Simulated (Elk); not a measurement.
**BAs under changes of volume**

One of the cells (13.626 Å³/atom); the others are scaled copies at fixed shape and fractional positions:

```xyz
2
Lattice="0.0000 2.3885 2.3885 2.3885 0.0000 2.3885 2.3885 2.3885 0.0000" Properties=species:S:1:pos:R:3 pbc="T T T"
As    3.5827    3.5827    3.5827
B     0.0000    0.0000    0.0000
```

```yaml
Program: Elk 11.2.3 (patched build)
Functional: PBEsol
Potentials_or_basis: APW+lo converged
rgkmax: 10
k_mesh: 10 × 10 × 10
Occupations: fermi-dirac, width 0.05 eV
Spin: no spin polarisation
```

```csv
volume (Å³/atom),energy over the lowest point (meV/atom),gap on the mesh (eV)
12.809,19.29,1.02
13.081,7.32,1.05
13.354,1.07,1.07
13.626,0.00,1.09
13.899,?,?
14.171,11.42,1.12
14.444,23.04,1.14
```

Task: What does the run at 13.899 Å³/atom give?

Result: Energy over the lowest point 3.60 meV/atom; gap on the mesh 1.11 eV.

Worked out: A Birch-Murnaghan fit of order 3 (a polynomial in V^(-2/3)) to the other rows has its minimum at 13.55 Å³/atom with B0 = V·E''(V) = 140 GPa and B' = 4.2. It gives 3.62 meV/atom at 13.899 Å³/atom, against the run's 3.60. A straight line through the other rows of the gap, of slope 0.955 eV per unit of ln V, gives 1.10 eV, against the run's 1.11.

Energies are extrapolated to zero smearing.

Caveats: some core charge leaks from the spheres.

A mesh can miss the band edges. Spin-orbit coupling on As is left out.

Run times: 7 timed runs behind this (PBEsol equation of state; inputs of 2 atoms) took 3.9 to 4.9 min of wall time each (median 4.3 min), on 2 threads of Arm Neoverse V1. Launch command: `OMP_NUM_THREADS=2 elk`. The hosts were shared with other jobs.
